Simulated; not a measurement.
**HfNBr (R-3m) from LDA to hybrids**

All numbers come from a plane-wave code. The values are computed, non-magnetic, and not measurements.

HfNBr (R-3m) from a database structure, relaxed with r2SCAN+rVV10. It is trigonal, R-3m (No. 166); conventional cell a = 3.603 Å, c = 29.343 Å, 18.32 Å³ an atom. Around Hf lie 4 N at 2.12–2.15 Å and 3 Br at 2.87 Å; around Br lie 3 Hf at 2.87 Å; around N lie 4 Hf at 2.12–2.15 Å.

```
CELL_PARAMETERS angstrom
1.80132 1.03999 9.78093
-1.80132 1.03999 9.78093
0.00000 -2.07998 9.78093
ATOMIC_POSITIONS crystal
Hf 0.21066 0.21066 0.21066
Hf 0.78934 0.78934 0.78934
Br 0.38874 0.38874 0.38874
Br 0.61126 0.61126 0.61126
N 0.13734 0.13734 0.13734
N 0.86266 0.86266 0.86266
```

Gaps on the r2SCAN+rVV10 cell, each the least over its mesh and the special points:
```csv
level,k mesh,gap (eV),kind,edges,least direct gap (eV),rough cost
LDA,8×8×8,1.72,indirect,"Γ → (-0.073, 0.253, -0.406)",2.30,21 core-seconds
PBE+SOC,8×8×8,1.80,indirect,"Γ → (-0.073, 0.253, -0.406)",2.39,3 core-minutes
r2SCAN,8×8×8,2.13,indirect,"Γ → (-0.073, 0.253, -0.406)",2.76,40 core-seconds
HSE06,6×6×6,2.79,indirect,"Γ → (-0.073, 0.253, -0.406)",3.49,20 core-minutes
DDH-PBE0,6×6×6,2.99,indirect,"Γ → (-0.073, 0.253, -0.406)",3.67,23 core-minutes
PBE0,6×6×6,3.51,indirect,"Γ → (-0.073, 0.253, -0.406)",4.23,20 core-minutes
```
Wave cutoffs: 420 eV, 500 eV (r2SCAN).
Points off the special ones are mesh points or PBE's searched band edges, reused at the other levels. PBE's own run along the path (1.83 eV) came before the search for the edges and missed one, so it isn't listed.
Costs come from shared machines and give only the order. The runs had 4 threads of Arm Neoverse V2, with other jobs on the host.

HSE06 gives an indirect gap of 2.79 eV, from Γ to k = (-0.073, 0.253, -0.406); the least direct gap is 3.49 eV at k = (-0.073, 0.253, -0.406).

Among these functionals the gap stays indirect.

PBE (ground state on 6×6×6): The clamped-ion dielectric constant comes out as 6.19 along x and y, 4.75 along z. Born charges, averaged over directions: Hf +4.17, Br -1.09, N -3.08 e.

Only the levels marked +SOC include spin-orbit coupling.

Coordinates of k points refer to the reciprocal vectors of the primitive cell of the runs.
